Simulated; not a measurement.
# CaCo2P2 (I4/mmm): equation of state

The task here is to estimate one member of a computed series from the others.

Method: DFT PBE, scalar-relativistic, plane waves, PAW.

Spin polarisation is switched off on purpose; where the compound carries moments, volume, stiffness and gap are then not the real material's.

## The starting structure

Symmetry: I4/mmm, No. 139, tetragonal system. The conventional cell has a = 3.823 Å, b = 3.823 Å, c = 9.598 Å, α = 90.00°, β = 90.00°, γ = 90.00°. Around Ca (site symmetry 4/mmm) lie 8 P at 2.97 Å and 8 Co at 3.07 Å. Co (site symmetry -4m2) has 4 P at 2.24 Å as nearest neighbours. Around P (site symmetry 4mm) lie 4 Co at 2.24 Å and 1 P at 2.47 Å and 4 Ca at 2.97 Å.

Structure file:

```
Ca Co P
1.0
    -1.91141    1.91141    4.79911
     1.91141   -1.91141    4.79911
     1.91141    1.91141   -4.79911
Ca Co P
1 2 2
Cartesian
  0.0000 0.0000 0.0000
  1.9114 0.0000 2.3996
  0.0000 1.9114 2.3996
  0.0000 0.0000 6.0353
  0.0000 0.0000 3.5629
```

An earlier run at PBE left this cell at 14.027 Å³/atom and -0.02 GPa (14×14×14 mesh).

Volume factors to run: 0.980, 1.020, 0.960, 1.040.

The first run:

Contents of input.yaml:

```yaml
crystal:
  lattice:
    - [-1.8985836727, 1.8985836727, 4.7669010931]
    - [1.8985836727, -1.8985836727, 4.7669010931]
    - [1.8985836727, 1.8985836727, -4.7669010931]
  atoms:
    - { symbol: Ca, position: [0.0, 0.0, 0.0] }
    - { symbol: Co, position: [0.25, 0.75, 0.5] }
    - { symbol: Co, position: [0.75, 0.25, 0.5] }
    - { symbol: P, position: [0.6287964128, 0.6287964128, 0.0] }
    - { symbol: P, position: [0.3712035872, 0.3712035872, 0.0] }
basis:
  ecutwfc: 420
  ecutrho_ratio: 4
kpoints:
  mp_grid: { grid: [14, 14, 14] }
hamiltonian:
  xc: pbe
scf:
  occupations: { method: gaussian, width: 0.05 }
output:
  forces: true
  stress: true
  eigenvalues: true
relax:
  f_tol: 0.01
  max_steps: 40
  cell: { stress_tol: 0.1, fix: [volume] }
```

Run with:

```bash
$ dft run input.yaml --threads 2 --pin off --max-ram 5120MiB --backend cpu --events-out ev --progress --plain --runs-dir out
```

Among the steps run: At 0.980 of the relaxed volume; Volume × 1.020; Volume × 0.960; Scaling the volume by 1.040.

One of the session's tables, all rows but one given; the rest of the session is left out.

It belongs to the step «The fit». 

```
volume (Å³/atom)  energy (meV/atom)  pressure (GPa)
          13.466               7.67            4.85
          13.746                  ?               ?
          14.027               0.00           -0.02
          14.307               1.67           -1.64
          14.588               5.54           -2.51
```

**Question.** Estimate the row for volume (Å³/atom) = 13.746.

Worked estimate for «energy (meV/atom)». A straight line through the neighbours (13.466, 7.67) and (14.027, 0.00) gives 7.67 + (0.00 − 7.67) × (13.746 − 13.466) / (14.027 − 13.466) = 3.84; a parabola fitted to 3 rows on both sides gives 2.00.

The run gave: energy (meV/atom): 1.66; pressure (GPa): 2.15. In «energy (meV/atom)» the line misses by +2.18 and the parabola by +0.34.

Time and hardware: 5 of the runs behind this (inputs of 5 atoms) took 61 to 99 s of wall time each (median 73 s), on 2 threads of Arm Neoverse V1. The hosts were shared with other jobs. The program was a development build.
